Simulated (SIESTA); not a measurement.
A run of SIESTA 5.4.2 is set up as follows.

Contents of run.py:

```python
from ase import Atoms
from ase.calculators.siesta import Siesta
from ase.units import Ry, GPa

atoms = Atoms(
    ['Sn', 'Sn', 'Sn', 'Sn', 'S', 'S', 'S', 'S'],
    cell=[
        [11.2, 0.0, 0.0],
        [0.0, 3.987, 0.0],
        [0.0, 0.0, 4.334],
    ],
    scaled_positions=[
        [0.8806, 0.75, 0.8802],
        [0.6194, 0.25, 0.3802],
        [0.3806, 0.75, 0.6198],
        [0.1194, 0.25, 0.1198],
        [0.1492, 0.75, 0.5207],
        [0.3508, 0.25, 0.0207],
        [0.6492, 0.75, 0.9793],
        [0.8508, 0.25, 0.4793],
    ],
    pbc=True,
)

fdf = {
    'SCFMustConverge': False,
    'DM.InitSpin': ['  1   0.000     0.00     0.00', '  2   0.000     0.00     0.00', '  3   0.000     0.00     0.00', '  4   0.000     0.00     0.00', '  5   0.000     0.00     0.00', '  6   0.000     0.00     0.00', '  7   0.000     0.00     0.00', '  8   0.000     0.00     0.00'],
    'WriteOrbMom': 'true',
    'OccupationFunction': 'FD',
    'ElectronicTemperature': '0.05 eV',
    'MaxSCFIterations': '120',
    'SCF.Mixer.Method': 'Pulay',
    'SCF.Mixer.Weight': '0.25',
    'SCF.Mixer.History': '8',
    'SCF.DM.Tolerance': '5.0e-05',
    'SCF.H.Tolerance': '1.0e-03 eV',
    'WriteForces': 'true',
    'Charge.Mulliken': 'end',
    'BandLinesScale': 'ReciprocalLatticeVectors',
    'BandLines': ['  1    0.000000   0.000000   0.000000  \\Gamma', '  9    0.000000   0.500000   0.000000  X', '  8    0.000000   0.500000   0.500000  S', '  9    0.000000   0.000000   0.500000  Y', '  8    0.000000   0.000000   0.000000  \\Gamma', '  3    0.500000   0.000000   0.000000  Z', '  9    0.500000   0.500000   0.000000  U', '  8    0.500000   0.500000   0.500000  R', '  9    0.500000   0.000000   0.500000  T', '  8    0.500000   0.000000   0.000000  Z', '  1    0.000000   0.000000   0.500000  Y', '  3    0.500000   0.000000   0.500000  T', '  1    0.500000   0.500000   0.000000  U', '  3    0.000000   0.500000   0.000000  X', '  1    0.000000   0.500000   0.500000  S', '  3    0.500000   0.500000   0.500000  R'],
}
calc = Siesta(
    label="SnS",
    command="siesta < PREFIX.fdf > PREFIX.out",
    pseudo_path="pseudos",
    pseudo_qualifier="",
    xc=('GGA', 'PBE'),
    basis_set="DZP",
    mesh_cutoff=500 * Ry,
    energy_shift=0.002 * Ry,
    kpts=[2, 5, 4],
    spin="spin-orbit",
    fdf_arguments=fdf,
)
atoms.calc = calc

print(f"energy = {atoms.get_potential_energy():.6f} eV")
free = atoms.get_potential_energy(force_consistent=True)
print(f"free energy = {free:.6f} eV")
print("forces (eV/A):")
print(atoms.get_forces(apply_constraint=False).round(6))
print("stress (GPa, Voigt order, tension positive):", (atoms.get_stress() / GPa).round(4))
```

Potentials or basis: PseudoDojo 0.4 standard (PBE files, fully relativistic), DZP (energy shift 0.002 Ry).

Command:

```console
$ python run.py
```

Q: What does it give for the net moment?

A: 0.00 μB per cell.

Q: Predict the band gap along the path.

A: 0.77 eV, indirect (least direct gap 0.95 eV).

Q: What does it give for the band gap on the k mesh?

A: 0.93 eV, indirect (least direct gap 1.36 eV).

Levels at the corners of the path, in eV from the valence-band top:
| point | band 78 | band 79 | band 80 | band 81 | band 82 | band 83 |
| --- | --- | --- | --- | --- | --- | --- |
| Γ | -0.77 | -0.49 | -0.49 | 0.86 | 0.86 | 2.95 |
| X | -0.92 | -0.92 | -0.92 | 1.24 | 1.24 | 1.24 |
| S | -1.44 | -1.44 | -1.44 | 2.78 | 2.78 | 2.78 |
| Y | -0.12 | -0.12 | -0.12 | 1.45 | 1.45 | 1.45 |
| Γ | -0.77 | -0.49 | -0.49 | 0.86 | 0.86 | 2.95 |
| Z | -0.59 | -0.59 | -0.59 | 2.62 | 2.62 | 2.62 |
| U | -1.08 | -1.08 | -1.08 | 1.60 | 1.60 | 1.60 |
| R | -1.63 | -1.63 | -1.63 | 2.61 | 2.61 | 2.61 |
| T | -0.07 | -0.07 | -0.07 | 1.41 | 1.41 | 1.41 |
| Z | -0.59 | -0.59 | -0.59 | 2.62 | 2.62 | 2.62 |
| Y | -0.12 | -0.12 | -0.12 | 1.45 | 1.45 | 1.45 |
| T | -0.07 | -0.07 | -0.07 | 1.41 | 1.41 | 1.41 |
| U | -1.08 | -1.08 | -1.08 | 1.60 | 1.60 | 1.60 |
| X | -0.92 | -0.92 | -0.92 | 1.24 | 1.24 | 1.24 |
| S | -1.44 | -1.44 | -1.44 | 2.78 | 2.78 | 2.78 |
| R | -1.63 | -1.63 | -1.63 | 2.61 | 2.61 | 2.61 |

Caveat: semicore shells carry a single zeta, which can move pressures by several GPa and volumes by a few percent; the mesh misses the band edges, which the band path finds closer together; the basis of atomic orbitals isn't converged, which shifts pressures, moduli and gaps.

**The experiment to reproduce.**

“Linear dichroism of the optical properties of SnS and SnSe van der Waals crystals”, 2024, arxiv:2409.17412 reports, for a bulk crystal of SnS at 300 K: band gap 1.09 eV (indirect).

Measured gap of SnS: 1.09 eV (indirect; 300 K; “Linear dichroism of the optical properties of SnS and SnSe van der Waals crystals”, 2024, arxiv:2409.17412). This calculation gives 0.77 eV (-0.32 eV). 2 values of this kind are on record (1.09 to 1.16 eV); this one was drawn at random. The value is that of PBE in an atomic basis (PseudoDojo 0.4 standard (PBE files, fully relativistic), DZP (energy shift 0.002 Ry)), whose error adds to the functional's,, without temperature or zero-point motion. Semilocal functionals fall short of measured gaps as a rule.

The PBE band structure with spin-orbit coupling behind this (8 atoms in its input) needed 7 min on one thread of Arm Neoverse V1. The host was shared with other jobs, which can slow a run.
